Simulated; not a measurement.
**TaRu (Pm-3m)**

Computed with DFT PBE, scalar-relativistic, plane waves, PAW.

Plane waves to 420 eV, a k mesh through Γ of 14×14×14 on the computed 2-atom cell and Gaussian smearing (0.10 eV); no spin polarisation.

The structure is relaxed at this level of theory with its symmetry kept. Whether it is the stable form of this composition wasn't checked.

Symmetry: Pm-3m, No. 221, cubic system. Conventional cell: a = 3.174 Å, b = 3.174 Å, c = 3.174 Å, α = 90.00°, β = 90.00°, γ = 90.00°. Ta (site symmetry m-3m) has 8 Ru at 2.75 Å as nearest neighbours. Ru (site symmetry m-3m) is surrounded by 8 Ta at 2.75 Å.

```json
{
  "Volume per atom": "107.9 bohr³",
  "Formation energy from the elements' standard states (uncorrected)": "-0.272 eV/atom",
  "Kohn–Sham band gap": "none (metal)",
  "Density of states at the Fermi level": "3.60 states/eV per cell",
  "Löwdin character within 0.5 eV of the Fermi level": "Ta 5d 49 %, Ru 4d 45 %",
  "Bulk modulus": "250 GPa",
  "Its pressure derivative": "4.2",
  "Bader charges (e)": "Ta (1 in the cell) 1.09, Ru (1 in the cell) -1.09"
}
```

Spin-orbit coupling is left out, which matters for the bands of heavy elements.

Cost: 8 of the runs behind this took 3.5 to 29 s of wall time each (median 4.4 s), on 1 to 4 threads of Arm Neoverse V1 or Intel Xeon 6975P-C (Granite Rapids), where recorded. Some hosts were shared, so the times are rough. The program was a development build.
